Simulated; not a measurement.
Relaxed sheet of TaS₂, cell area A = 9.501 Å²:

```xyz
3
Lattice="3.3121 0.0000 0.0000 -1.6561 2.8684 0.0000 0.0000 0.0000 32.2662" Properties=species:S:1:pos:R:3 pbc="T T F"
S     0.0000    0.0000   14.5657
Ta    1.6561    0.9561   16.1322
S     0.0000    0.0000   17.6987
```

Method: DFT PBE+D3(BJ), scalar-relativistic, plane waves, PAW. Plane waves to 420 eV, a k mesh through Γ of 15×15×1 on the computed 3-atom cell and Gaussian smearing (0.10 eV); no spin polarisation. The sheet is isolated along c (Coulomb cut-off).

Under biaxial strain, atoms relaxed, stress positive in compression; ΔE is the free energy at this smearing, of which the stress is the derivative:

```csv
strain (%),σxx (N/m),σyy (N/m),ΔE (meV/cell),thickness (Å)
-2,3.541,3.541,40.36,3.175
+2,-3.019,-3.019,37.20,3.093
```

**Question.** Which in-plane elastic constants follow from the stresses?

**Answer.** With εxx = εyy = ε the tension along x is (C11 + C12)ε. The central difference gives C11 + C12 = (3.541 − (-3.019))/0.04 = 164.0 N/m and C22 + C12 = 164.0 N/m. The layer modulus for a change of area, (C11 + C22 + 2C12)/4, is 82.0 N/m.

**Question.** Do the energies agree?

**Answer.** The second difference [ΔE(−ε) + ΔE(+ε)]/(A·ε²) = (40.36 + 37.20) meV/(9.501 Å² × 0.0004) × 16.02 N/m per eV/Å² = 326.9 N/m should equal C11 + C22 + 2C12 = 328.0 N/m; they differ by 0.3 %, so the two routes agree. The stress in compression and in tension differ in size because of the third-order constants.

**Question.** The unstrained thickness between the outer atoms is 3.133 Å. How does it respond?

**Answer.** d ln t/dε = (3.093 − 3.175)/(3.133 × 0.04) = -0.65: the sheet thins as it is stretched, as its bonds turn towards the plane.

Spin polarisation was left out, and a magnetic state may lie lower.

The reference crystal is a form of TaS2, which isn't its usual structure.

Wall time of the runs with 3 atoms in the input, where recorded: PBE+D3(BJ) relaxation (5 runs), 34 to 63 s each on one thread; PBE+D3(BJ) cell relaxation (2 runs), 46 to 80 s each on 1 to 2 threads. They ran on Arm Neoverse V2 or Intel Xeon Platinum 8488C (Sapphire Rapids), where recorded. Launch command of the longest: `dft run input.yaml --threads 2 --pin off --max-ram 5120MiB --backend cpu --events-out ev --progress --plain --runs-dir out`. Each time covers all that its run computed. Some hosts were shared, so the times are rough. The program was a development build.
